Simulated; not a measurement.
# MoPt (P-6m2): a series of runs

Runs on MoPt. Level: PBEsol. Tasks: single point, equation of state.

Program: an electronic-structure code. These are calculated values, not measurements. Logs are shortened: lines on timing, memory, paths and dates and some standing lists are left out, and cuts for length are marked.

## Step 1: Starting point

Symmetry: P-6m2, No. 187, hexagonal system. The conventional cell has a = 2.821 Å, b = 2.821 Å, c = 4.527 Å, α = 90.00°, β = 90.00°, γ = 120.00°. Around Pt (site symmetry -6m2) lie 6 Mo at 2.79 Å and 6 Pt at 2.82 Å. Mo (site symmetry -6m2) is surrounded by 6 Pt at 2.79 Å and 6 Mo at 2.82 Å.

The cell comes from a database or a generator and needn't be the stable form of this composition.

## Step 2: Single point, PBEsol, 14.67 Å³/atom (volume scaled by 0.94)

File input.yaml:

```yaml
crystal:
  lattice:
    - [2.7638774491, 0.0, 0.0]
    - [-1.3819387245, 2.3935880838, 0.0]
    - [0.0, 0.0, 4.4346725177]
  atoms:
    - { symbol: Pt, position: [0.3333333333, 0.6666666667, 0.5] }
    - { symbol: Mo, position: [0.6666666667, 0.3333333333, 0.0] }
hamiltonian:
  xc: pbesol
  pseudopotentials: { kind: paw }
kpoints:
  mp_grid: { grid: [11, 11, 6] }
scf:
  occupations: { method: fermi_dirac, width: 0.05 }
output:
  forces: true
  stress: true
  eigenvalues: true
```

Potentials or basis: built-in PAW.

Started as:

```
> dft run input.yaml --threads 2 --pin off --max-ram 5632MiB --backend cpu --events-out ev --progress --plain --runs-dir out
```

Log:

```text
Warning: RAYON_NUM_THREADS=2 ignored (pool sized by the plan → 2); use --threads N
Engine: dft, aarch64-unknown-linux-gnu
Pseudopotentials: kind: paw
Pseudopotential: Pt, paw, valence charge 18, recommended cutoff 420 eV (normal), Pt.paw
Pseudopotential: Mo, paw, valence charge 14, recommended cutoff 420 eV (normal), Mo.paw
Functional definition: PBEsol
  exchange = pbesol_x
  correlation = pbesol_c
Crystal: 2 atoms, lattice volume = 29.338 Å³
Basis set: ecut = 420 eV, 573 PW (Γ), exchange–correlation on 40×40×60 points (8 copies of the dense FFT grid, shifted against one another)
Bands: 20, of which v1, the nominal top of the filled ones, is band 16 counted from 1 (15 counted from 0)
Symmetry: 12 space group operations
Space group: P-6m2 (ITA 187), of the structure as read, at distance tolerance 3.1e-5 Å
k-points: 64 of 726 (time reversal used)
Non-local potential: Pt, projectors of the file, l = 0: 3, l = 1: 2, l = 2: 2, l = 3: 1
Non-local potential: Mo, projectors of the file, l = 0: 3, l = 1: 2, l = 2: 2, l = 3: 1
PAW form: soft (Blöchl's): semilocal exchange-correlation on the pseudo side does not see the compensation charge
PAW frozen core: Pt, regenerated for the run's functional, and the local potential with it (the file was generated under x = pbe(κ = 0.804, μ = 0.2195149727645171), c = pbe(β = 0.06672455060314922))
PAW frozen core: Mo, regenerated for the run's functional, and the local potential with it (the file was generated under x = pbe(κ = 0.804, μ = 0.2195149727645171), c = pbe(β = 0.06672455060314922))
PAW one-centre angular grid: Pt, 590 points (default); XC on 64 Gauss nodes
PAW one-centre angular grid: Mo, 590 points (default); XC on 64 Gauss nodes
Initial density: superposition of atomic densities (neutral atoms: chi_scale 0, normalization atom), corrected by the library's trained network
Initial wavefunctions: pseudopotential atomic-orbital guess
Functional: x = pbesol(κ = 0.804, μ = 0.12345679012345678), c = pbesol(β = 0.046)
SCF iter   1: F=—  HF=-17281.661931 eV  |F-HF|=—  |Δ(HF+E_count)|=         —  Δρ=1.20e-2  dr2=3.47e-2  ethr=1.77e-3  ⟨swp⟩=5.1  Hψ=5240  notcnv=0
preconditioner: auto → none  [metal: Δε(μ)=0.058 eV  Ē_g=6.692 eV  σ=0.050 eV  W_gap=0.28  n_scr=8 (ndim 8)  ℏωp=27.4 eV  f_vac=0.000  D(μ)=1.08/eV (n_scr^D=2)  sad-step TF]
SCF iter   2: F=—  HF=-17281.660200 eV  |F-HF|=—  |Δ(HF+E_count)|=   1.73e-3  Δρ=7.38e-3  dr2=2.26e-2  ethr=1.08e-4  ⟨swp⟩=1.1  Hψ=1797  notcnv=0
SCF iter   3: F=—  HF=-17281.656951 eV  |F-HF|=—  |Δ(HF+E_count)|=   3.25e-3  Δρ=7.59e-4  dr2=1.26e-4  ethr=7.06e-5  ⟨swp⟩=2.0  Hψ=1585  notcnv=0
SCF iter   4: F=—  HF=-17281.656935 eV  |F-HF|=—  |Δ(HF+E_count)|=   1.59e-5  Δρ=2.37e-4  dr2=2.52e-5  ethr=3.94e-7  ⟨swp⟩=3.0  Hψ=2421  notcnv=0
SCF iter   5: F=—  HF=-17281.656940 eV  |F-HF|=—  |Δ(HF+E_count)|=   5.24e-6  Δρ=3.67e-5  dr2=1.87e-7  ethr=7.88e-8  ⟨swp⟩=2.9  Hψ=2190  notcnv=0
SCF iter   6: F=-17281.656940 eV  HF=-17281.656940 eV  |F-HF|=1.81e-9  |Δ(HF+E_count)|=   8.81e-9  Δρ=4.33e-6  dr2=3.28e-9  ethr=3.13e-10  ⟨swp⟩=4.6  Hψ=4655  notcnv=0
SCF 1 converged in 6 iterations: F = -17281.656940 eV  dr2 = 3.28e-9
SCF converged after 6 iterations
Free energy (F): -17281.656940 eV
Harris-Foulkes:  -17281.656940 eV  (|F-HF|=1.81e-9)
Internal energy: -17281.646848 eV  (E = F + TS)
E sigma→0 (E₀):  -17281.651894 eV
Entropy (-TS):   -0.010092 eV (-5.046 meV/atom)
Fermi energy:    23.555216 eV
--- Per-component energies (eV) ---
  E_band       = -159.767302
  E_kinetic    = 1082.368367
  E_local      = -2241.878837  (includes V_loc(G=0)·N_el)
  E_nonlocal   = 346.298523
  E_hartree    = 811.571753
  E_xc         = -444.646796
  E_vxc        = -533.406306  (∫ρ·V_xc dr)
  E_paw        = -12460.037396  (= ΣΔE_a)
  E_vpaw       = -436.292939  (= ΣTr[D̂ρ^β])
  E_aug_tail   = 0.000218  (compensation charges beyond the density's cutoff)
  E_ewald      = -4375.818960
  E_core_change = 0.496281  (= ΣΔE_core)
  E_smearing   = -0.010092  (= −TS)
  E_closure    = 0.000000  (closes the sum)
  Σ components = -17281.656940   (vs F -17281.656940, Δ=0.00e0)
--- Forces (eV/Å), atoms counted from 1 ---
  atom   1  Pt    -0.00000000     0.00000000     0.00000000
  atom   2  Mo     0.00000000    -0.00000000     0.00000000
  max |Σ_I F_I| component: 1.85e-17 eV/Å
--- Stress (GPa, compression-positive) ---
        5.775658       0.000000       0.000000
        0.000000       5.775658       0.000000
        0.000000       0.000000       8.202922
  P = ⅓ Tr σ = 6.5847 GPa (65.847 kbar)
--- Band table (eV; the first three rows and the last of 64) ---
  k-point 0: bands = ["-75.6781", "-37.5065", "-30.0067", "-29.6104", "-29.6104", "-11.7270", "-10.8916", "-10.8916", "13.7291", "16.7377", "19.4443", "19.4443", "20.8801", "21.0011", "21.0011", "22.7539", "22.7539", "23.8129", "25.8077", "25.8077"]
  k-point 1: bands = ["-75.6781", "-37.5077", "-30.0034", "-29.6104", "-29.6104", "-11.7389", "-10.8918", "-10.8918", "13.9826", "16.8695", "19.3964", "19.3964", "20.6524", "20.9270", "20.9270", "22.9408", "22.9408", "22.9679", "25.8254", "25.8254"]
  k-point 2: bands = ["-75.6781", "-37.5100", "-29.9967", "-29.6103", "-29.6103", "-11.7625", "-10.8922", "-10.8922", "14.5704", "17.2737", "19.3204", "19.3204", "19.8813", "20.7602", "20.7602", "21.6790", "23.3742", "23.3742", "25.7902", "25.7902"]
  k-point 63: bands = ["-75.6523", "-37.2862", "-29.9485", "-29.9093", "-29.8367", "-11.8685", "-11.6314", "-11.5243", "17.7303", "17.8409", "18.4410", "18.7285", "19.4282", "21.5363", "22.2986", "23.1395", "23.8437", "25.9451", "29.5503", "31.5301"]
```

Wall time 1.7 s (2 threads of Arm Neoverse V1, shared host); peak memory 0.33 GiB.

Results:

```yaml
Free_energy: -17281.6569 eV
Pressure: 6.6 GPa
Band_gap_on_the_k_mesh: none (metal or under the smearing width)
```

Caveat: the PAW data sets come from PBE, with cores solved anew for the run's functional, which leaves a small shift of forces and pressure.

## Step 3: Single point, PBEsol, 14.98 Å³/atom (volume scaled by 0.96)

input.yaml: that of step 2 with these lines changed.

```diff
@@ -2,5 +2,5 @@
   lattice:
-    - [2.7638774491, 0.0, 0.0]
-    - [-1.3819387245, 2.3935880838, 0.0]
-    - [0.0, 0.0, 4.4346725177]
+    - [2.7833420161, 0.0, 0.0]
+    - [-1.391671008, 2.4104448933, 0.0]
+    - [0.0, 0.0, 4.4659036349]
   atoms:
@@ -19 +19,5 @@
   eigenvalues: true
+  write_density: true
+  write_potential: true
+  elf: true
+  volumetric_format: npy
```

Potentials or basis: built-in PAW.

Started as:

```
> dft run input.yaml --threads 2 --pin off --max-ram 5632MiB --backend cpu --events-out ev --progress --plain --runs-dir out
```

It took 2.6 s on 2 threads of Arm Neoverse V1, shared host; peak memory 0.34 GiB.

Results (log left out):

```yaml
Free_energy: -17281.6696 eV
Pressure: 0.0 GPa
Band_gap_on_the_k_mesh: none (metal or under the smearing width)
```

Caveat: the PAW data sets come from PBE, with cores solved anew for the run's functional, which leaves a small shift of forces and pressure.

## Step 4: Single point, PBEsol, 15.29 Å³/atom (volume scaled by 0.98)

input.yaml: that of step 3 with these lines changed.

```diff
@@ -2,5 +2,5 @@
   lattice:
-    - [2.7833420161, 0.0, 0.0]
-    - [-1.391671008, 2.4104448933, 0.0]
-    - [0.0, 0.0, 4.4659036349]
+    - [2.8025380848, 0.0, 0.0]
+    - [-1.4012690424, 2.4270691765, 0.0]
+    - [0.0, 0.0, 4.4967039436]
   atoms:
@@ -19,5 +19 @@
   eigenvalues: true
-  write_density: true
-  write_potential: true
-  elf: true
-  volumetric_format: npy
```

Started as:

```
> dft run input.yaml --threads 2 --pin off --max-ram 5632MiB --backend cpu --events-out ev --progress --plain --runs-dir out
```

It took 1.9 s on 2 threads of Arm Neoverse V1, shared host; peak memory 0.33 GiB.

It converged, with:

```
Free energy            : -17281.6583 eV
Pressure               : -5.8 GPa
Band gap on the k mesh : none (metal or under the smearing width)
```

Caveat: the PAW data sets come from PBE, with cores solved anew for the run's functional, which leaves a small shift of forces and pressure.

## Step 5: Single point, PBEsol, 15.61 Å³/atom

input.yaml: that of step 4 with these lines changed.

```diff
@@ -2,5 +2,5 @@
   lattice:
-    - [2.8025380848, 0.0, 0.0]
-    - [-1.4012690424, 2.4270691765, 0.0]
-    - [0.0, 0.0, 4.4967039436]
+    - [2.8214747274, 0.0, 0.0]
+    - [-1.4107373637, 2.44346879, 0.0]
+    - [0.0, 0.0, 4.527088]
   atoms:
```

Started as:

```
> dft run input.yaml --threads 2 --pin off --max-ram 5632MiB --backend cpu --events-out ev --progress --plain --runs-dir out
```

Run time: 1.9 s. Hardware: 2 threads of Arm Neoverse V1, shared host; peak memory 0.33 GiB.

Results (log left out):

```yaml
Free_energy: -17281.6257 eV
Pressure: -10.9 GPa
Band_gap_on_the_k_mesh: none (metal or under the smearing width)
```

Caveat: the PAW data sets come from PBE, with cores solved anew for the run's functional, which leaves a small shift of forces and pressure.

## Step 6: Single point, PBEsol, 15.92 Å³/atom (volume scaled by 1.02)

input.yaml: that of step 5 with these lines changed.

```diff
@@ -2,5 +2,5 @@
   lattice:
-    - [2.8214747274, 0.0, 0.0]
-    - [-1.4107373637, 2.44346879, 0.0]
-    - [0.0, 0.0, 4.527088]
+    - [2.8401605351, 0.0, 0.0]
+    - [-1.4200802675, 2.4596511741, 0.0]
+    - [0.0, 0.0, 4.557069589]
   atoms:
@@ -19 +19,5 @@
   eigenvalues: true
+  write_density: true
+  write_potential: true
+  elf: true
+  volumetric_format: npy
```

Potentials or basis: built-in PAW.

Started as:

```
> dft run input.yaml --threads 2 --pin off --max-ram 5632MiB --backend cpu --events-out ev --progress --plain --runs-dir out
```

Run time: 2.7 s. Hardware: 2 threads of Arm Neoverse V1, shared host; peak memory 0.34 GiB.

It converged, with:

```
Free energy            : -17281.5742 eV
Pressure               : -15.4 GPa
Band gap on the k mesh : none (metal or under the smearing width)
```

Caveat: the PAW data sets come from PBE, with cores solved anew for the run's functional, which leaves a small shift of forces and pressure.

## Step 7: Single point, PBEsol, 16.23 Å³/atom (volume scaled by 1.04)

input.yaml: that of step 6 with these lines changed.

```diff
@@ -2,5 +2,5 @@
   lattice:
-    - [2.8401605351, 0.0, 0.0]
-    - [-1.4200802675, 2.4596511741, 0.0]
-    - [0.0, 0.0, 4.557069589]
+    - [2.8586036527, 0.0, 0.0]
+    - [-1.4293018264, 2.4756233825, 0.0]
+    - [0.0, 0.0, 4.5866617791]
   atoms:
@@ -19,5 +19 @@
   eigenvalues: true
-  write_density: true
-  write_potential: true
-  elf: true
-  volumetric_format: npy
```

Started as:

```
> dft run input.yaml --threads 2 --pin off --max-ram 5632MiB --backend cpu --events-out ev --progress --plain --runs-dir out
```

Wall time 2 s (2 threads of Arm Neoverse V1, shared host); peak memory 0.33 GiB.

Results (log left out):

```
Free energy            : -17281.5061 eV
Pressure               : -19.5 GPa
Band gap on the k mesh : none (metal or under the smearing width)
```

Caveat: the PAW data sets come from PBE, with cores solved anew for the run's functional, which leaves a small shift of forces and pressure.

## Step 8: Single point, PBEsol, 16.54 Å³/atom (volume scaled by 1.06)

input.yaml: that of step 7 with these lines changed.

```diff
@@ -2,5 +2,5 @@
   lattice:
-    - [2.8586036527, 0.0, 0.0]
-    - [-1.4293018264, 2.4756233825, 0.0]
-    - [0.0, 0.0, 4.5866617791]
+    - [2.8768118102, 0.0, 0.0]
+    - [-1.4384059051, 2.4913921095, 0.0]
+    - [0.0, 0.0, 4.615876973]
   atoms:
```

Started as:

```
> dft run input.yaml --threads 2 --pin off --max-ram 5632MiB --backend cpu --events-out ev --progress --plain --runs-dir out
```

Wall time 2 s (2 threads of Arm Neoverse V1, shared host); peak memory 0.33 GiB.

It converged, with:

* Free energy: -17281.4232 eV
* Pressure: -23.0 GPa
* Band gap on the k mesh: none (metal or under the smearing width)

Caveat: the PAW data sets come from PBE, with cores solved anew for the run's functional, which leaves a small shift of forces and pressure.

## Step 9: Equation of state, PBEsol

Potentials or basis: built-in PAW.

This step only gathers the single runs of the series.

What came out:

| Item | Value |
| --- | --- |
| Equilibrium volume | 14.98 Å³/atom |
| Bulk modulus at fixed shape and positions | 295 GPa |
| Pressure derivative of the bulk modulus | 4.8 |

Energy against volume, from the lowest point:
```tsv
volume (Å³/atom)	energy (meV/atom)
14.669	6.33
14.981	0.00
15.293	5.67
15.605	21.97
15.917	47.70
16.230	81.77
16.542	123.20
```

Caveat: the cell was scaled at fixed shape and fractional positions, which overstates the stiffness of a crystal with free parameters, most of all of layers and chains.
